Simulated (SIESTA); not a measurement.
Runs of SIESTA 5.4.2 on ThSb. It takes space group Fm-3m (No. 225, cubic). The conventional cell has a = 6.318 Å, b = 6.318 Å, c = 6.318 Å, α = 90.00°, β = 90.00°, γ = 90.00°. Th (site symmetry m-3m) has 6 Sb at 3.16 Å as nearest neighbours. Sb (site symmetry m-3m) is surrounded by 6 Th at 3.16 Å. 

```tsv
level	gap on the mesh (eV)	pressure (GPa)	relaxed volume (Å³/atom)
PW91	none	0.0	(a)
revPBE	none	0.0	34.53
BLYP	none	-0.1	35.98
RPBE	none	0.0	34.62
```

Alike in all rows: task relaxation of cell and atoms; potentials or basis PseudoDojo 0.4 standard with unnamed-code NC actinides (PBE files), DZP (energy shift 0.003 Ry; two zetas on semicore shells); no spin polarisation; cell relaxed; k mesh 5 × 5 × 5; smearing fermi-dirac 0.05 eV; grid cutoff 800 Ry; energy shift 0.003 Ry.

Problem. Estimate the missing entries.

Solution. (a) 34.10.

Caveats: short orbitals over semicore shells can move pressures by several GPa; the valence orbitals were made in a potential fitted to the semicore shell under them, which widens gaps by tenths of an eV or more; the potentials were made for another functional, which shifts forces and pressure; spin-orbit coupling is left out, which moves the levels of the heavy elements; the basis of atomic orbitals isn't converged, which shifts pressures, moduli and gaps.

A k mesh can miss the band edges, and the runs leave out spin-orbit coupling on Sb, Th.

A gap of «none» marks a metal or a gap under the smearing width.

Runs at the PBE level aren't shown here.

Wall-clock times with 2 atoms in the input: PW91 cell relaxation, 4.5 min; revPBE cell relaxation, 5.5 min; BLYP cell relaxation, 7.9 min; RPBE cell relaxation, 8.6 min. They ran on one thread of Arm Neoverse V1. Launch command of the longest: `siesta ThSb.fdf > ThSb.out 2>&1`. Each time covers all that its run computed. The hosts were shared with other jobs, which can slow a run.
